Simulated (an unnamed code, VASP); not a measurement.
# One calculation of Cr2O3 (Eskolaite), two programs

```xyz
10
Lattice="2.4785 1.4310 4.5308 -2.4785 1.4310 4.5308 0.0000 -2.8619 4.5308" Properties=species:S:1:pos:R:3 pbc="T T T"
Cr    0.0000    0.0000    4.7231
Cr    0.0000    0.0000    2.0731
Cr    0.0000    0.0000    8.8692
Cr    0.0000    0.0000   11.5192
O    -0.9626    1.4310    7.9288
O    -0.7579   -1.5492    7.9288
O     1.7206    0.1182    7.9288
O     0.9626   -1.4310    5.6635
O     0.7579    1.5492    5.6635
O    -1.7206   -0.1182    5.6635
```

Alike in both runs: task single point; functional PBE; k mesh 5 × 5 × 5; occupations fermi-dirac, width 0.05 eV; no spin polarisation.

|  | VASP | unnamed code |
| --- | --- | --- |
| version | VASP 6.6.1 | unnamed code |
| potentials or method | VASP PAW PBE potentials, release 64 (Cr_pv, O) | PAW plane waves |
| plane-wave cutoff (eV) | 520 | 420 |
| valence electrons in the cell | 84 | 92 |

|  | VASP | unnamed code | unnamed code less VASP |
| --- | --- | --- | --- |
| pressure (GPa) | -9.3 | -9.8 | -0.54 |
| largest component of the traceless stress (GPa) | 7.98 | 8.04 | +0.066 |
| rms of the force components (eV/Å) | 0.614 | 0.618 | +0.0036 |

Atom by atom the forces differ by 0.015 eV/Å (rms over components). The functional is the same, so the differences come from potentials, cutoffs and numerics. The two sets of potentials don't hold the same shells in valence.

Caveats: the run has no spin polarisation; semilocal functionals often make such compounds metallic where correlation or magnetic order opens a gap, which also shifts bond lengths; forces of over 1 eV/Å show positions far from the minimum, so gaps and moduli don't describe the material at rest. Spin polarisation is off, so any magnetic state and its effect on volume and gap are missing.

Run times:

|  | VASP | unnamed code |
| --- | --- | --- |
| wall time | not given | 2 s |
| run on | 1 core | 4 threads |
| processor | Intel Xeon Platinum 8259CL (Skylake/Cascade Lake) | Arm Neoverse V2 |
| launch command | `mpirun -np 1 vasp_std > vasp.out` | `dft run input.yaml --threads 4 --pin off --max-ram 10240MiB --backend cpu --events-out ev --progress --plain --runs-dir out` |

Each run was timed once on a shared host, so it is rough. A time includes anything else that the run computed. The unnamed code was a development build. These times show the scale of the cost.
